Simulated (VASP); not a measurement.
The system is Ba2ScNbO6.

```
Ba Sc Nb O
1.0
     0.00000    4.14417    4.14417
     4.14417    0.00000    4.14417
     4.14417    4.14417    0.00000
Ba Sc Nb O
2 1 1 6
Direct
  0.25000 0.25000 0.25000
  0.75000 0.75000 0.75000
  0.50000 0.50000 0.50000
  0.00000 0.00000 0.00000
  0.75618 0.24382 0.24382
  0.24382 0.75618 0.75618
  0.24382 0.75618 0.24382
  0.75618 0.24382 0.75618
  0.24382 0.24382 0.75618
  0.75618 0.75618 0.24382
```

The cell comes from a database or a generator and needn't be the stable form of this composition.

```yaml
Program: VASP 6.6.1
Task: relaxation of cell and atoms
Functional: LDA
Potentials_or_basis: VASP PAW LDA potentials, release 64 (Ba_sv, Sc_sv, Nb_sv, O)
Cutoff: 600 eV
k_mesh: 6 × 6 × 6
Occupations: gaussian, width 0.03 eV
Spin: no spin polarisation
```

At the start: pressure -8.8 GPa; volume 14.23 Å³/atom.

Where does the relaxation end?

Over 6 steps the energy falls by 21.8 meV/atom and the volume is 13.49 Å³/atom (-5.2 %); space group Fm-3m (No. 225, to 0.05 Å).

Step by step:
```
step  energy change (eV)  largest force (eV/Å)  pressure (GPa)  volume (Å³)
   1              0.0000                0.4408           -8.77       142.35
   2              0.1739                1.2755           13.96       126.89
   3             -0.2144                0.1879           -0.44       135.42
   4             -0.2144                0.2022           -0.22       135.28
   5             -0.2175                0.0877            0.13       134.71
   6             -0.2182                0.0019            0.03       134.89
```

Final structure:
```yaml
crystal:
  lattice:
    - [0.00000, 4.07047, 4.07047]
    - [4.07047, 0.00000, 4.07047]
    - [4.07047, 4.07047, 0.00000]
  atoms:
    - { symbol: Ba, position: [0.25000, 0.25000, 0.25000] }
    - { symbol: Ba, position: [0.75000, 0.75000, 0.75000] }
    - { symbol: Sc, position: [0.50000, 0.50000, 0.50000] }
    - { symbol: Nb, position: [0.00000, 0.00000, 0.00000] }
    - { symbol: O, position: [0.75656, 0.24344, 0.24344] }
    - { symbol: O, position: [0.24344, 0.75656, 0.75656] }
    - { symbol: O, position: [0.24344, 0.75656, 0.24344] }
    - { symbol: O, position: [0.75656, 0.24344, 0.75656] }
    - { symbol: O, position: [0.24344, 0.24344, 0.75656] }
    - { symbol: O, position: [0.75656, 0.75656, 0.24344] }
```

The LDA cell relaxation behind this (10 atoms in its input) took 3.5 min (wall time) on 2 MPI ranks of Intel Xeon 6975P-C (Granite Rapids). Launch command: `mpirun -np 2 vasp_std > vasp.out`. The host was shared, so the time is rough.
